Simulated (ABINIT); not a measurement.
# ZrO2 (I4_1/amd) in ABINIT: band structure with PBEsol

Aim: the band structure of ZrO2 with PBEsol.

Everything below comes from runs of ABINIT 10.8.3 (patched build). Logs are shortened: lines on timing, memory, paths and dates and some standing lists are left out, and cuts for length are marked. The log counts tension as positive stress, the text compression.

## 1. Starting point

It takes space group I4_1/amd (No. 141, tetragonal). The conventional cell has a = 4.015 Å, b = 4.015 Å, c = 10.692 Å, α = 90.00°, β = 90.00°, γ = 90.00°. Around Zr (site symmetry -4m2) lie 6 O at 2.07 to 2.16 Å. Around O (site symmetry 2mm) lie 3 Zr at 2.07 to 2.16 Å.

Measurements of this composition are mostly on another form, of space group No. 14.

## 2. Band structure, PBEsol

File run.abi:

```
# Datasets: ground state, then fixed potential
ndtset 2

# Pseudopotentials
pp_dirpath "./"
pseudos "Zr.GGA_PBE-JTH.xml, O.GGA_PBE-JTH.xml"

# Structure
acell 6.0530519566 6.0530519566 6.0530519566 Angstrom
rprim
    -0.3316677605     0.3316677605     0.8831721199
     0.3316677605    -0.3316677605     0.8831721199
     0.3316677605     0.3316677605    -0.8831721199
ntypat 2
znucl 40 8
natom 6
typat 1 1 2 2 2 2
xred
     0.7500000000     0.2500000000     0.5000000000
     0.0000000000     0.0000000000     0.0000000000
     0.5483924700     0.0483924700     0.5000000000
     0.9516075300     0.4516075300     0.5000000000
     0.2016075300     0.2016075300     0.0000000000
     0.7983924700     0.7983924700     0.0000000000

# Plane-wave basis
ecut 23.0
pawecutdg 45.0
pawxcdev 0

# Exchange and correlation
ixc -116133

# Bands and occupations
occopt 3
tsmear 0.05 eV

# SCF cycle
nstep 100

# Output
iomode 3
prtwf 0
prteig 0
prtebands 0
enunit 1
prtden1 1
prtvha1 1
prtvclmb1 1
prtpot1 1

# Dataset 1
kptopt1 1
ngkpt1 9 9 9
nshiftk1 1
shiftk1 0.0 0.0 0.0
nband1 29
tolvrs1 1.0e-9

# Dataset 2: bands along G-X-Y-S-G-Z-S1-N-P-Y1-Z
iscf2 -2
getden2 1
nband2 35
nbdbuf2 4
tolwfr2 1.0e-11
kptopt2 -10
ndivsm2 8
prteig2 1
prtvol2 -3
kptbounds2
     0.0000000000     0.0000000000     0.0000000000
     0.0000000000     0.0000000000     0.5000000000
    -0.0705156997     0.0705156997     0.5000000000
    -0.2852578498     0.2852578498     0.2852578498
     0.0000000000     0.0000000000     0.0000000000
     0.5000000000     0.5000000000    -0.5000000000
     0.2852578498     0.7147421502    -0.2852578498
     0.0000000000     0.5000000000     0.0000000000
     0.2500000000     0.2500000000     0.2500000000
     0.5000000000     0.5000000000    -0.0705156997
     0.5000000000     0.5000000000    -0.5000000000
```

Potentials or basis: JTH PAW PBE v2.0.

Command:

```console
abinit run.abi > log 2>&1
```

run.abo:

```text
.Version 10.8.3 of ABINIT
 DATASET    1 : space group I4_1/a m d (#141); Bravais tI (body-center tetrag.)
================================================================================
 Values of the parameters that define the memory need for DATASET  1.
     intxc =       0    ionmov =       0      iscf =      17    lmnmax =      18
     lnmax =       6     mgfft =      50  mpssoang =       3    mqgrid =    3001
     natom =       6  nloc_mem =       2    nspden =       1   nspinor =       1
    nsppol =       1      nsym =      16    n1xccc =       1    ntypat =       2
    occopt =       3   xclevel =       2
       mpw =        3088          nfft =      125000          nkpt =          75
 PAW method is used; the additional fine FFT grid is defined by:
   mgfftf=        72    nfftf =    373248
================================================================================
================================================================================

 DATASET    2 : space group I4_1/a m d (#141); Bravais tI (body-center tetrag.)
================================================================================
 Values of the parameters that define the memory need for DATASET  2.
     intxc =       0    ionmov =       0      iscf =      -2    lmnmax =      18
     lnmax =       6     mgfft =      50  mpssoang =       3    mqgrid =    3001
     natom =       6  nloc_mem =       2    nspden =       1   nspinor =       1
    nsppol =       1      nsym =      16    n1xccc =       1    ntypat =       2
    occopt =       3   xclevel =       2
       mpw =        3088          nfft =      125000          nkpt =         332
 PAW method is used; the additional fine FFT grid is defined by:
   mgfftf=        72    nfftf =    373248
================================================================================
================================================================================

--------------------------------------------------------------------------------
------------- Echo of variables that govern the present computation ------------
--------------------------------------------------------------------------------
 -outvars: echo values of preprocessed input variables --------
            acell      1.1438610424E+01  1.1438610424E+01  1.1438610424E+01 Bohr
              amu      9.12240000E+01  1.59994000E+01
             ecut      2.30000000E+01 Hartree
           enunit           1
           getden1          0
           getden2          1
             iscf1         17
             iscf2         -2
              ixc     -116133
           jdtset        1    2
           kptopt1          1
           kptopt2        -10
         kptrlatt        9    0    0      0    9    0      0    0    9
          kptrlen1     6.82887294E+01
          kptrlen2     3.00000000E+01
            natom           6
            nband1         29
            nband2         35
           nbdbuf1          0
           nbdbuf2          4
           ndtset           2
           ndivsm1          0
           ndivsm2          8
            ngfft          50      50      50
          ngfftdg          72      72      72
             nkpt1         75
             nkpt2        332
            nstep         100
             nsym          16
           ntypat           2
           occopt           3
        pawecutdg      4.50000000E+01 Hartree
         pawxcdev           0
        prtebands           0
           prteig1          0
           prteig2          1
           prtpot1          1
           prtpot2          0
         prtvclmb1          1
         prtvclmb2          0
           prtvha1          1
           prtvha2          0
           prtvol1          0
           prtvol2         -3
            prtwf           0
            rprim     -3.3166776050E-01  3.3166776050E-01  8.8317211990E-01
                       3.3166776050E-01 -3.3166776050E-01  8.8317211990E-01
                       3.3166776050E-01  3.3166776050E-01 -8.8317211990E-01
           shiftk1     0.00000000E+00  0.00000000E+00  0.00000000E+00
[... 292 lines left out ...]
         ecut(hartree)=     45.000   => boxcut(ratio)=   2.08446
--------------------------------------------------------------------------------

================================================================================
 Non-SCF case, kpt    1 (  0.00000  0.00000  0.00000), residuals and eigenvalues=
  2.54E-12  4.78E-12  7.78E-12  1.87E-12  2.23E-12  4.04E-12  5.67E-12  2.72E-12
  3.79E-12  7.78E-12  1.76E-12  5.11E-12  6.87E-12  6.97E-12  5.36E-12  2.51E-12
  4.54E-12  7.51E-12  5.23E-12  8.31E-12  3.69E-12  5.77E-12  4.80E-12  1.94E-12
  3.97E-12  8.67E-12  2.23E-12  3.76E-12  3.50E-12  6.40E-12  3.67E-12  2.48E-09
  1.28E-09  7.99E-08  1.32E-04
 -1.5626E+00 -1.5597E+00 -7.7831E-01 -7.5999E-01 -7.5999E-01 -7.5608E-01
 -7.5608E-01 -7.4916E-01 -4.4653E-01 -4.2790E-01 -4.1786E-01 -4.1133E-01
  2.8093E-02  5.5329E-02  5.5329E-02  7.2805E-02  1.0623E-01  1.0623E-01
  1.0625E-01  1.3289E-01  1.4869E-01  1.4869E-01  1.4906E-01  1.4906E-01
  3.0145E-01  3.4169E-01  3.6443E-01  3.9284E-01  3.9284E-01  4.0071E-01
[... 3959 lines left out ...]
  3.1999E-01  3.1999E-01  3.9093E-01  3.9093E-01  4.0150E-01  4.0150E-01
  4.1124E-01  4.1124E-01  4.7253E-01  4.7253E-01  5.1774E-01
 Non-SCF case, kpt  332 (  0.50000  0.50000 -0.50000), residuals and eigenvalues=
  5.52E-12  8.78E-12  1.78E-12  4.94E-12  2.41E-12  9.60E-12  4.39E-12  7.04E-12
  2.74E-12  7.75E-12  2.71E-12  2.93E-12  2.12E-12  4.60E-12  4.08E-12  6.60E-12
  1.79E-12  5.95E-12  3.32E-12  7.45E-12  4.73E-12  7.72E-12  2.78E-12  8.18E-12
  6.39E-12  9.47E-12  1.08E-12  2.39E-12  4.32E-12  8.25E-12  4.39E-12  6.93E-12
  8.65E-12  2.26E-08  4.10E-12
 -1.5611E+00 -1.5611E+00 -7.6441E-01 -7.6441E-01 -7.6136E-01 -7.6136E-01
 -7.5466E-01 -7.5466E-01 -4.2964E-01 -4.2964E-01 -4.2158E-01 -4.2158E-01
  4.6087E-02  4.6087E-02  5.1205E-02  5.1205E-02  1.1234E-01  1.1234E-01
  1.2194E-01  1.2194E-01  1.3698E-01  1.3698E-01  1.5953E-01  1.5953E-01
  3.1991E-01  3.1991E-01  3.9106E-01  3.9106E-01  4.0161E-01  4.0161E-01
  4.1115E-01  4.1115E-01  4.7237E-01  4.7237E-01  5.1771E-01

--- !ResultsGS
iteration_state: {dtset: 2, }
comment   : Summary of ground state results
lattice_vectors:
- [ -3.7938183,   3.7938183,  10.1022618, ]
- [  3.7938183,  -3.7938183,  10.1022618, ]
- [  3.7938183,   3.7938183, -10.1022618, ]
lattice_lengths: [  11.43861,   11.43861,   11.43861, ]
lattice_angles: [141.260, 141.260,  55.945, ] # degrees, (23, 13, 12)
lattice_volume:   5.8160973E+02
convergence: {deltae:  0.000E+00, res2:  0.000E+00, residm:  9.995E-12, diffor:  0.000E+00, }
etotal    :  -1.59841892E+02
entropy   :   0.00000000E+00
fermie    :   2.58956933E-01
cartesian_stress_tensor: null
pressure_GPa: null
xred      :
- [  7.5000E-01,   2.5000E-01,   5.0000E-01, Zr]
- [  0.0000E+00,   0.0000E+00,   0.0000E+00, Zr]
- [  5.4839E-01,   4.8392E-02,   5.0000E-01,  O]
- [  9.5161E-01,   4.5161E-01,   5.0000E-01,  O]
- [  2.0161E-01,   2.0161E-01,  -2.1907E-18,  O]
- [  7.9839E-01,   7.9839E-01,  -8.6753E-18,  O]
cartesian_forces: null
force_length_stats: {min: null, max: null, mean: null, }
...

 Integrated electronic density in atomic spheres:
 ------------------------------------------------
 Atom  Sphere_radius  Integrated_density
    1        2.22030          8.96626928
    2        2.22030          8.96626928
    3        1.41465          4.57228022
    4        1.41465          4.57228022
    5        1.41465          4.57228022
    6        1.41465          4.57228022

================================================================================

 ----iterations are completed or convergence reached----

 Mean square residual over all n,k,spin=   51.132E-13; max=  99.952E-13
 reduced coordinates (array xred) for    6 atoms
       0.750000000000      0.250000000000      0.500000000000
       0.000000000000      0.000000000000      0.000000000000
       0.548392470000      0.048392470000      0.500000000000
       0.951607530000      0.451607530000      0.500000000000
       0.201607530000      0.201607530000     -0.000000000000
       0.798392470000      0.798392470000     -0.000000000000

 cartesian coordinates (angstrom) at end:
    1     -0.00000000000000     2.00760218663567     2.67294336418763
    2      0.00000000000000     0.00000000000000     0.00000000000000
    3     -0.00000000000000     2.00760218663567     0.51740132625260
    4     -0.00000000000000     2.00760218663567     4.82848540212267
    5     -0.00000000000000     0.00000000000000     2.15554203793504
    6      0.00000000000000    -0.00000000000000     8.53623141881550
 length scales= 11.438610423864 11.438610423864 11.438610423864 bohr
              =  6.053051956600  6.053051956600  6.053051956600 angstroms
 Eigenvalues (   eV  ) for nkpt= 332  k points:
 kpt#   1, nband= 35, wtk=  1.00000, kpt=  0.0000  0.0000  0.0000 (reduced coord)
 -42.51983  -42.44042  -21.17882  -20.68030  -20.68030  -20.57402  -20.57402  -20.38576
 -12.15073  -11.64366  -11.37052  -11.19286    0.76445    1.50559    1.50559    1.98112
   2.89079    2.89079    2.89123    3.61604    4.04599    4.04599    4.05602    4.05602
   8.20300    9.29785    9.91674   10.68961   10.68961   10.90390   10.90390   12.39926
  12.40579   13.01346   14.46382
 kpt#   2, nband= 35, wtk=  1.00000, kpt=  0.0000  0.0000  0.0088 (reduced coord)
 -42.51980  -42.44042  -21.17882  -20.68065  -20.68049  -20.57429  -20.57406  -20.38571
 -12.14989  -11.64296  -11.36986  -11.19229    0.76462    1.50346    1.50407    1.98062
   2.88928    2.89215    2.89286    3.61718    4.04410    4.04446    4.05307    4.05673
   8.20626    9.29874    9.91945   10.68704   10.68884   10.89910   10.90174   12.40166
  12.40685   13.01758   14.36648
 kpt#   3, nband= 35, wtk=  1.00000, kpt=  0.0000  0.0000  0.0175 (reduced coord)
 -42.51973  -42.44044  -21.17887  -20.68177  -20.68111  -20.57508  -20.57417  -20.38557
 -12.14737  -11.64088  -11.36786  -11.19061    0.76511    1.49713    1.49955    1.97912
   2.88471    2.89618    2.89770    3.62060    4.03840    4.03982    4.04419    4.05880
   8.21592    9.30139    9.92757   10.67937   10.68651   10.88485   10.89529   12.40878
[... 1150 lines left out ...]
   2.66532    2.84820    2.87959    3.36916    3.38384    3.90656    3.94267    4.15015
   9.05880    9.62762    9.63357   10.27709   10.78011   10.84178   11.58212   11.61294
  13.53932   13.55947   14.36555
 kpt# 196, nband= 35, wtk=  1.00000, kpt=  0.3737  0.6263 -0.3737 (reduced coord)
 -42.48342  -42.47162  -20.98165  -20.91420  -20.71194  -20.70820  -20.53735  -20.51797
 -11.67025  -11.54498  -11.14794  -11.03401    0.48146    1.42071    1.48274    1.49558
   2.62983    2.75802    2.86714    3.33433    3.38342    3.91999    3.92445    4.14258
   9.09123    9.59904    9.70918   10.25618   10.76533   10.85500   11.61779   11.64246
  13.56789   13.58402   14.31745
 kpt# 197, nband= 35, wtk=  1.00000, kpt=  0.3674  0.6326 -0.3674 (reduced coord)
 -42.48377  -42.47083  -20.99466  -20.92325  -20.71286  -20.70736  -20.53763  -20.51539
 -11.67055  -11.54190  -11.11273  -10.99823    0.45439    1.42308    1.47895    1.52220
   2.59365    2.66461    2.85520    3.29917    3.38411    3.90728    3.92837    4.13567
   9.12436    9.57666    9.78436   10.23799   10.75028   10.86725   11.65470   11.67226
  13.59368   13.60497   14.30749
 kpt# 198, nband= 35
```

It took 24 min on 1 thread of AMD EPYC 7R43 (Zen 3), shared host; peak memory 0.78 GiB.

Results:

```
Free energy                                           : -4349.5195 eV
Pressure                                              : -2.8 GPa
Largest force                                         : 0.080 eV/Å
Band gap on the k mesh                                : 3.87 eV, indirect (least direct gap 4.08 eV)
Band gap along the path                               : 3.86 eV, indirect (least direct gap 4.07 eV)
Valence electrons inside the program's atomic spheres : Zr 8.97; O 4.57
```

Forces in eV/Å, atoms in the order of the input:
```
Zr   0.000  0.000  0.000
Zr   0.000  0.000  0.000
O    0.000  0.000  0.080
O    0.000  0.000 -0.080
O    0.000  0.000 -0.080
O    0.000  0.000  0.080
```

Levels at the corners of the path, in eV from the valence-band top:
| point | band 22 | band 23 | band 24 | band 25 | band 26 | band 27 |
| --- | --- | --- | --- | --- | --- | --- |
| Γ | -0.29 | -0.29 | -0.29 | 3.86 | 4.96 | 5.58 |
| X | -1.35 | -0.06 | -0.06 | 5.27 | 5.27 | 5.50 |
| Y | -1.22 | -0.07 | -0.07 | 5.24 | 5.24 | 5.51 |
| S | -0.67 | -0.57 | -0.26 | 5.23 | 5.32 | 5.81 |
| Γ | -0.29 | -0.29 | -0.29 | 3.86 | 4.96 | 5.58 |
| Z | -0.61 | 0.00 | 0.00 | 4.36 | 4.36 | 6.30 |
| S1 | -0.67 | -0.57 | -0.26 | 5.23 | 5.32 | 5.81 |
| N | -0.62 | -0.53 | -0.27 | 5.30 | 5.34 | 5.82 |
| P | -1.03 | -0.22 | -0.22 | 5.32 | 5.32 | 5.43 |
| Y1 | -1.22 | -0.07 | -0.07 | 5.24 | 5.24 | 5.51 |
| Z | -0.61 | 0.00 | 0.00 | 4.36 | 4.36 | 6.30 |

Caveat: the PAW data sets were made with another functional, which shifts forces and pressure a little.
